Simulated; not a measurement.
Computed with an electronic-structure code, DFT PBE, scalar-relativistic, plane waves, PAW. All cells share a 420 eV cutoff and Γ-centred k meshes spaced at most about 0.3 Å⁻¹ (about 0.25 or finer for metals, 2π included). No spin polarisation in the final relaxations.

All energies are static (0 K, no zero-point motion).

Two forms of Nb₂C were relaxed alike.

1.

```cif
data_structure
_symmetry_space_group_name_H-M 'Pmmm'
_symmetry_Int_Tables_number 47
_cell_length_a 3.0885
_cell_length_b 3.2756
_cell_length_c 8.2204
_cell_angle_alpha 90.000
_cell_angle_beta 90.000
_cell_angle_gamma 90.000
_cell_volume 83.16
loop_
_atom_site_label
_atom_site_type_symbol
_atom_site_symmetry_multiplicity
_atom_site_Wyckoff_symbol
_atom_site_fract_x
_atom_site_fract_y
_atom_site_fract_z
_atom_site_occupancy
Nb1 Nb 2 q 0.00000 0.00000 0.27608 1
Nb2 Nb 1 e 0.00000 0.50000 0.00000 1
Nb3 Nb 1 h 0.50000 0.50000 0.50000 1
C1 C 2 t 0.50000 0.50000 0.21265 1
```

2.

```cif
data_structure
_symmetry_space_group_name_H-M 'Pnma'
_symmetry_Int_Tables_number 62
_cell_length_a 10.9648
_cell_length_b 3.0999
_cell_length_c 4.9886
_cell_angle_alpha 90.000
_cell_angle_beta 90.000
_cell_angle_gamma 90.000
_cell_volume 169.56
loop_
_atom_site_label
_atom_site_type_symbol
_atom_site_symmetry_multiplicity
_atom_site_Wyckoff_symbol
_atom_site_fract_x
_atom_site_fract_y
_atom_site_fract_z
_atom_site_occupancy
Nb1 Nb 4 c 0.29613 0.75000 0.73690 1
Nb2 Nb 4 c 0.54518 0.25000 0.75462 1
C1 C 4 c 0.37517 0.25000 0.99173 1
```

Question: Which would you expect to be lower, and how large is the difference?

Answer: Cell 2 is lower, by 0.32 eV/atom. Cell 1 has space group Pmmm (No. 47), 13.9 Å³/atom and no gap on its mesh; cell 2 has space group Pnma (No. 62), 14.1 Å³/atom and no gap. Counting C atoms around Nb (those within 1.25 times the shortest such distance or 1.15 times the sum of covalent radii; a slash parts the counts of unlike sites), cell 1 has Nb 2/4 and cell 2 has Nb 3. In cell 1, around Nb on a site of symmetry mm2 lie 4 C at 2.31 Å, 6 Nb at 2.80–2.91 Å, 2 Nb at 3.09 Å and 2 Nb at 3.28 Å; around Nb on a site of symmetry mmm lie 4 C at 2.33 Å, 4 Nb at 2.80 Å, 2 Nb at 3.09 Å and 2 Nb at 3.28 Å; C has 7 Nb at 2.31–2.36 Å; 1 more site not described. In cell 2, around Nb on its first site lie 3 C at 2.18–2.24 Å and 12 Nb at 3.01–3.16 Å; around Nb on its second site lie 3 C at 2.18–2.21 Å and 12 Nb at 3.01–3.16 Å; around C lie 6 Nb at 2.18–2.24 Å. Origin: cell 1 was invented; cell 2 is a Materials Project cell, relaxed. The part of the Crystallography Open Database at hand lists Nb2C in space group No. 51, which no cell shown has.

The Pnma form is favoured by 0.32 eV/atom, too large a gap for zero-point or ordinary thermal terms to be likely to reverse. Its coordinates describe a nearly close-packed hexagonal Nb lattice with carbon in half the octahedral holes, the usual motif of group 5 subcarbides. In the Pmmm cell carbon instead sits in a trigonal prism of Nb with a seventh Nb, at nearly the same distance as the other six, capping one face.

The extra neighbour does not pay: Nb–C contacts lengthen from 2.18–2.24 Å to 2.31–2.36 Å, which probably weakens the Nb 4d–C 2p covalency that supplies much of the cohesion in these carbides. Some Nb–Nb contacts shorten to 2.80 Å, but this metal–metal bonding evidently doesn't make up the loss. Nor does packing decide the order, since the less stable cell is slightly the denser.

The result supports octahedral carbon over this particular prismatic arrangement, but doesn't single out Pnma among the possible carbon orderings on the same metal lattice, which typically lie much closer in energy.

Timing: of two of the runs behind this (PBE cell relaxation; inputs of 6 to 12 atoms), the shorter took 2.7 min of wall time and the longer 9 min, on one thread of Arm Neoverse V2. Launch command: `dft run input.yaml --threads 1 --pin off --max-ram 2560MiB --backend cpu --events-out ev --progress --plain --runs-dir out`. The hosts were shared with other jobs. The program was a development build.
